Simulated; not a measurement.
**LaTaO₄ (COD cell start) from one functional to the next**

The compound was started in one structure type and brought to zero pressure at each level (plane-wave PAW code unnamed, Gaussian smearing of 0.05 eV, scalar-relativistic unless SOC, spin–orbit coupling, is named).

The start was a cell as deposited in COD.

The cell at PBE (neighbours within 15 % of each site's shortest distance, so a longer bond may be listed from one end only): The structure is orthorhombic, space group Cmc2_1 (No. 36). The conventional cell has a = 3.970 Å, b = 14.983 Å, c = 5.669 Å, α = 90.00°, β = 90.00°, γ = 90.00°. Around La (site symmetry m) lie 7 O at 2.39 to 2.71 Å. Ta (site symmetry m) is surrounded by 6 O at 1.92 to 2.10 Å. O (site symmetry m) has 1 Ta at 2.08 Å as nearest neighbours. Around O (site symmetry m) lie 1 Ta at 1.92 Å.

```tsv
level	cutoff (eV)	k-mesh	final group	a (Å)	b (Å)	c (Å)	V (Å³/atom)	gap (eV)	B0 (GPa)	E_f (eV/atom)
PBE	420	6×6×4	Cmc2_1	3.970	14.983	5.669	14.05	3.46	–	-3.23
r²SCAN	500	6×6×4	Cmc2_1	3.952	14.712	5.649	13.68	3.89	126	-3.52
```

Volumes against PBE: r²SCAN −2.6 %. r²SCAN widens the gap by 0.42 eV over PBE, as meta-GGAs in the generalised Kohn–Sham scheme often do. The formation energy spans 0.29 eV/atom over the functionals (r²SCAN lowest, PBE highest); the spread holds the functional's effect on the elements as well as on the compound.

The heavy elements are treated without spin–orbit coupling. All functionals run on datasets generated with PBE. Gaps are (generalised) Kohn–Sham gaps. E_f is the formation energy from the elements run alike, at 0 K, without zero-point energy or any correction for the binding of gas molecules; it is good to about 0.01 eV/atom as a calculation.

All runs used the PAW datasets of the set soft_2.

Wall-clock times with 12 atoms in the input, where recorded: PBE single point, 83 s; PBE fixed-volume relaxation (7 runs), 84 s to 2.5 min each; r2SCAN single point, 2.2 min; r2SCAN fixed-volume relaxation (5 runs), 2.6 to 3.9 min each. They ran on 4 threads of Arm Neoverse V2. Launch command: `dft run input.yaml --threads 4 --pin off --max-ram 8192MiB --backend cpu --events-out ev --progress --plain --runs-dir out`. This isn't a like-for-like benchmark. The hosts were shared with other jobs. The program was a development build.
